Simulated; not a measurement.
GdPd3:

```xyz
4
Lattice="4.0800 0.0000 0.0000 0.0000 4.0800 0.0000 0.0000 0.0000 4.0800" Properties=species:S:1:pos:R:3 pbc="T T T"
Gd    0.0000    0.0000    0.0000
Pd    2.0400    2.0400    0.0000
Pd    2.0400    0.0000    2.0400
Pd    0.0000    2.0400    2.0400
```

| Quantity | Value |
| --- | --- |
| Program | unnamed code |
| Task | relaxation of cell and atoms |
| Functional | RPBE |
| Potentials or basis | built-in PAW |
| Cutoff | 420 eV (not typed: the program's choice for these potentials) |
| k mesh | 7 × 7 × 7 |
| Occupations | fermi-dirac, width 0.05 eV |
| Spin | collinear spin, ferromagnetic start |
| Starting moments | [7.0, 0.0, 0.0, 0.0] μB |

At the start: volume 16.98 Å³/atom.

How do energy, volume and symmetry change on relaxing?

It ends after 6 steps and the volume is 18.41 Å³/atom (+8.4 %); space group Pm-3m (No. 221, to 0.05 Å); moment 7.04 μB per cell.

Step by step:
```csv
step,energy change (eV),largest force (eV/Å),volume (Å³)
1,0.0000,0.0000,67.92
2,-0.0823,0.0000,78.34
3,-0.1726,0.0000,74.32
4,-0.1750,0.0000,73.56
5,-0.1750,0.0000,73.64
6,-0.1768,0.0000,73.64
```

Final structure:
```
Gd Pd
1.0
     4.19148    0.00000    0.00000
     0.00000    4.19148    0.00000
     0.00000    0.00000    4.19148
Gd Pd
1 3
Cartesian
  0.0000 0.0000 0.0000
  2.0957 2.0957 0.0000
  2.0957 0.0000 2.0957
  0.0000 2.0957 2.0957
```

Caveat: the plane-wave basis is chosen anew once the cell has moved, so the energies of steps on either side of that aren't comparable; without U or exact exchange the f levels are misplaced, which can shift volumes; the PAW data sets come from PBE, with cores solved anew for the run's functional, which leaves a small shift of forces and pressure.

The RPBE cell relaxation behind this (4 atoms in its input) took 29 s of wall time on 2 threads of Arm Neoverse V1, with a peak memory of 0.43 GiB. The command was `dft run input.yaml --threads 2 --pin off --max-ram 5632MiB --backend cpu --events-out ev --progress --plain --runs-dir out`. The host was shared, and the program was a development build.
